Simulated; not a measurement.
CO2:

```
O C
1.0
     4.22721    0.00000    0.00000
     0.00000    4.22721    0.00000
     0.00000    0.00000    4.68777
O C
4 2
Cartesian
  3.4022 3.4022 0.0000
  0.8250 0.8250 0.0000
  2.9386 1.2886 2.3439
  1.2886 2.9386 2.3439
  0.0000 0.0000 0.0000
  2.1136 2.1136 2.3439
```

The cell comes from a database or a generator and needn't be the stable form of this composition.

```yaml
Program: an electronic-structure code
Task: relaxation of cell and atoms
Functional: RPBE
Potentials_or_basis: built-in PAW
Cutoff: "420 eV (not typed: the program's choice for these potentials)"
k_mesh: 6 × 6 × 6
Occupations: fermi-dirac, width 0.05 eV
Spin: no spin polarisation
```

At the start: volume 13.96 Å³/atom.

**Question.** Where does the relaxation end?

**Answer.** It ends after 23 steps and the volume is 23.05 Å³/atom (+65.1 %); space group P4_2/mnm (No. 136, to 0.05 Å).

The path:
| step | energy change (eV) | largest force (eV/Å) | volume (Å³) |
| --- | --- | --- | --- |
| 1 | 0.0000 | 0.4062 | 83.77 |
| 2 | -0.1196 | 0.3880 | 96.40 |
| 3 | -0.1197 | 0.1699 | 97.47 |
| 4 | -0.1201 | 0.0097 | 97.50 |
| 5 | -0.2437 | 0.0000 | 97.50 |
| 6 | -0.2737 | 0.0862 | 104.33 |
| 7 | -0.1942 | 0.3184 | 117.50 |
| 8 | -0.2565 | 0.0510 | 111.17 |
| 9 | -0.2447 | 0.0017 | 112.85 |
| 10 | -0.3602 | 0.0096 | 112.85 |
| 11 | -0.3616 | 0.0048 | 116.24 |
| 12 | -0.3113 | 0.1764 | 128.14 |
| 13 | -0.3326 | 0.1210 | 125.13 |
| 14 | -0.3232 | 0.0118 | 126.63 |
| 15 | -0.3995 | 0.0169 | 126.63 |
| 16 | -0.3950 | 0.0321 | 129.24 |
| 17 | -0.3748 | 0.0623 | 135.22 |
| 18 | -0.3742 | 0.0158 | 135.37 |
| 19 | -0.3739 | 0.0022 | 135.42 |
| 20 | -0.4072 | 0.0000 | 135.42 |
| 21 | -0.4013 | 0.0000 | 137.80 |
| 22 | -0.3999 | 0.0028 | 138.29 |
| 23 | -0.4082 | 0.0035 | 138.29 |

Final structure:
```
O C
1.0
     5.04844    0.00000    0.00000
     0.00000    5.04844    0.00000
     0.00000    0.00000    5.42610
O C
4 2
Direct
  0.83551 0.83551 0.00000
  0.16449 0.16449 0.00000
  0.66449 0.33551 0.50000
  0.33551 0.66449 0.50000
  0.00000 0.00000 0.00000
  0.50000 0.50000 0.50000
```

Caveat: the volume moved by over 15 %; the plane-wave basis is chosen anew once the cell has moved, so the energies of steps on either side of that aren't comparable; the pressure holds a Pulay correction of +0.4 GPa for the finite cutoff; the PAW data sets come from PBE, with cores solved anew for the run's functional, which leaves a small shift of forces and pressure.

Time and hardware: the RPBE cell relaxation behind this (6 atoms in its input) needed 51 s of wall time on 2 threads of Arm Neoverse V2, with a peak memory of 0.44 GiB. Command: `dft run input.yaml --threads 2 --pin off --max-ram 5632MiB --backend cpu --events-out ev --progress --plain --runs-dir out`. The host was shared with other jobs. The program was a development build.
